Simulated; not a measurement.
## Several inputs for ZrO2 with Si replacing Zr

Cell: a supercell of ZrO2 (baddeleyite type, P2_1/c) built from a COD entry (perhaps calculated rather than measured), with all atoms left at the host's positions.

```yaml
crystal:
  lattice:
    - [-5.99646, 5.20230, 5.25516]
    - [4.30094, -5.20230, 5.25516]
    - [5.99646, 5.20230, -5.25516]
  atoms:
    - { symbol: Si, position: [0.12435, 0.24260, 0.15795] }
    - { symbol: Zr, position: [0.62435, 0.74260, 0.15795] }
    - { symbol: Zr, position: [0.62435, 0.24260, 0.65795] }
    - { symbol: Zr, position: [0.12435, 0.74260, 0.65795] }
    - { symbol: Zr, position: [0.41535, 0.50740, 0.63175] }
    - { symbol: Zr, position: [0.91535, 0.00740, 0.63175] }
    - { symbol: Zr, position: [0.91535, 0.50740, 0.13175] }
    - { symbol: Zr, position: [0.41535, 0.00740, 0.13175] }
    - { symbol: Zr, position: [0.87565, 0.75740, 0.84205] }
    - { symbol: Zr, position: [0.37565, 0.25740, 0.84205] }
    - { symbol: Zr, position: [0.37565, 0.75740, 0.34205] }
    - { symbol: Zr, position: [0.87565, 0.25740, 0.34205] }
    - { symbol: Zr, position: [0.58465, 0.49260, 0.36825] }
    - { symbol: Zr, position: [0.08465, 0.99260, 0.36825] }
    - { symbol: Zr, position: [0.08465, 0.49260, 0.86825] }
    - { symbol: Zr, position: [0.58465, 0.99260, 0.86825] }
    - { symbol: O, position: [0.61755, 0.46410, 0.60245] }
    - { symbol: O, position: [0.11755, 0.96410, 0.60245] }
    - { symbol: O, position: [0.11755, 0.46410, 0.10245] }
    - { symbol: O, position: [0.61755, 0.96410, 0.10245] }
    - { symbol: O, position: [0.13835, 0.28590, 0.40345] }
    - { symbol: O, position: [0.63835, 0.78590, 0.40345] }
    - { symbol: O, position: [0.63835, 0.28590, 0.90345] }
    - { symbol: O, position: [0.13835, 0.78590, 0.90345] }
    - { symbol: O, position: [0.38245, 0.53590, 0.39755] }
    - { symbol: O, position: [0.88245, 0.03590, 0.39755] }
    - { symbol: O, position: [0.88245, 0.53590, 0.89755] }
    - { symbol: O, position: [0.38245, 0.03590, 0.89755] }
    - { symbol: O, position: [0.86165, 0.71410, 0.59655] }
    - { symbol: O, position: [0.36165, 0.21410, 0.59655] }
    - { symbol: O, position: [0.36165, 0.71410, 0.09655] }
    - { symbol: O, position: [0.86165, 0.21410, 0.09655] }
    - { symbol: O, position: [0.33890, 0.20785, 0.20045] }
    - { symbol: O, position: [0.83890, 0.70785, 0.20045] }
    - { symbol: O, position: [0.83890, 0.20785, 0.70045] }
    - { symbol: O, position: [0.33890, 0.70785, 0.70045] }
    - { symbol: O, position: [0.49260, 0.54215, 0.88105] }
    - { symbol: O, position: [0.99260, 0.04215, 0.88105] }
    - { symbol: O, position: [0.99260, 0.54215, 0.38105] }
    - { symbol: O, position: [0.49260, 0.04215, 0.38105] }
    - { symbol: O, position: [0.66110, 0.79215, 0.79955] }
    - { symbol: O, position: [0.16110, 0.29215, 0.79955] }
    - { symbol: O, position: [0.16110, 0.79215, 0.29955] }
    - { symbol: O, position: [0.66110, 0.29215, 0.29955] }
    - { symbol: O, position: [0.50740, 0.45785, 0.11895] }
    - { symbol: O, position: [0.00740, 0.95785, 0.11895] }
    - { symbol: O, position: [0.00740, 0.45785, 0.61895] }
    - { symbol: O, position: [0.50740, 0.95785, 0.61895] }
```

Atom numbers follow the list; atoms alike are taken as one site, whose name carries the number of the first.

Reference run. Method: Kohn–Sham DFT, PBE, plane waves and PAW, scalar-relativistic, 420 eV cutoff, Γ-centred 3×3×3 k-points, Fermi–Dirac smearing 0.01 eV.

It gives V_zz (10²¹ V/m²) Si 0.73 (η 0.39), O33 9.46 (η 0.18), Zr7 5.47 (η 0.13), among others. Each of these runs changes the input as listed (caps on SCF iterations aside):

A. hamiltonian.xc: pbe → revpbe; scf.convergence.dr2_threshold: not typed → 1e-11
B. kpoints.mp_grid.grid: [3, 3, 3] → [4, 4, 4]; scf.mixing.algorithm: not typed → anderson; scf.mixing.beta: not typed → 0.2; scf.mixing.ndim: not typed → 8

Problem. Which of these changes matter for the gradients?

Solution. 

```csv
run,Si V_zz (η),O33 V_zz (η),Zr7 V_zz (η),"largest change of a gradient tensor, all atoms",note
A,0.73 (0.39),9.56 (0.19),5.46 (0.13),0.18,converged; another functional
B,0.73 (0.39),9.46 (0.18),5.47 (0.13),0.00,converged
```

Run A moves them most, on O39 (V_zz from 1.10 to 1.23); against its own size the tensor moves most on O43 among sites above 0.3 (by 0.17, V_zz from 0.94 to 1.07).

Run A changes hamiltonian.xc, scf.convergence.dr2_threshold together, so the table can't tell their shares apart.

On the reference run: The defect repeats with the cell of 48 atoms, so it feels its images: sites between two images don't show the values beside a lone defect, and zeros or small values of η there can come from the images' arrangement. O and Zr carry a gradient in the pure host already, so the values there aren't the defect's effect alone. Without spin–orbit coupling (the program notes it for Zr) the gradients can shift by some per cent, and by up to a factor of two, as the program warns. The neighbours have not yet relaxed around the defect (largest force 2.9 eV/Å), so a real crystal will differ.

Time and hardware: 3 timed runs behind this (inputs of 48 atoms) took 1.7 to 4.6 min of wall time each, on 4 threads of Arm Neoverse V2. Launch command: `dft run input.yaml --threads 4 --pin off --max-ram 8192MiB --backend cpu --events-out ev --progress --plain --runs-dir out`. The machines were shared, so the times are rough. The program was a development build.
